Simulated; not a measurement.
## Zone-centre phonons of HfRu at 25 GPa: input and output

All numbers below come from DFT PBEsol, scalar-relativistic, plane waves, PAW.

Launched with:
```bash
dft run input.yaml --threads 1 --pin off --max-ram 3072MiB --backend cpu --events-out ev --progress --plain --runs-dir out
```

Input (bare energies are in eV):
```yaml
crystal:
  lattice:
    - [3.1074006221, 0.0, 0.0]
    - [0.0, 3.1074006221, 0.0]
    - [0.0, 0.0, 3.1074006221]
  atoms:
    - { symbol: Hf, position: [0.0, 0.0, 0.0] }
    - { symbol: Ru, position: [0.5, 0.5, 0.5] }
basis:
  ecutwfc: 420
kpoints:
  mp_grid: { grid: [14, 14, 14] }
hamiltonian:
  xc: pbesol
scf:
  occupations: { method: fermi_dirac, width: 0.15 }
output:
  eigenvalues: true
phonons:
  method: dfpt
  eigenvectors: true
```

Results section of the output:
```
--- Phonons (Γ-DFPT): 2 representative perturbations + reference, on 288 of 2744 k-points (Σ response iterations 7) ---
  k mesh reduced under 8 symmetry operations, with k and −k counted as one. Each operation leaves every solved perturbation unchanged. A smaller set is not used because it would not reduce the number of displacements ...
  ASR residual: 8.919e-4 → 0.000e0 eV/Å²; symmetrization residual: 8.806e-7 eV/Å²
  ASR residual per site (eV/Å²): 3.55e-4 8.92e-4
  Γ frequencies (cm⁻¹): 0.00 0.00 0.00 208.86 208.86 208.86
  non-analytic LO–TO correction: not included (Born effective charges unavailable; polar crystals: no LO–TO splitting at Γ)
```

The run took 74 s on 1 thread of Arm Neoverse V2 (shared host), peak memory 0.94 GiB.

In a metal, frequencies and elastic constants depend on the k mesh and the smearing, soft modes and shear constants most. Spin–orbit coupling is left out, which can shift energies with elements as heavy as these. Other phases may be more stable at this pressure.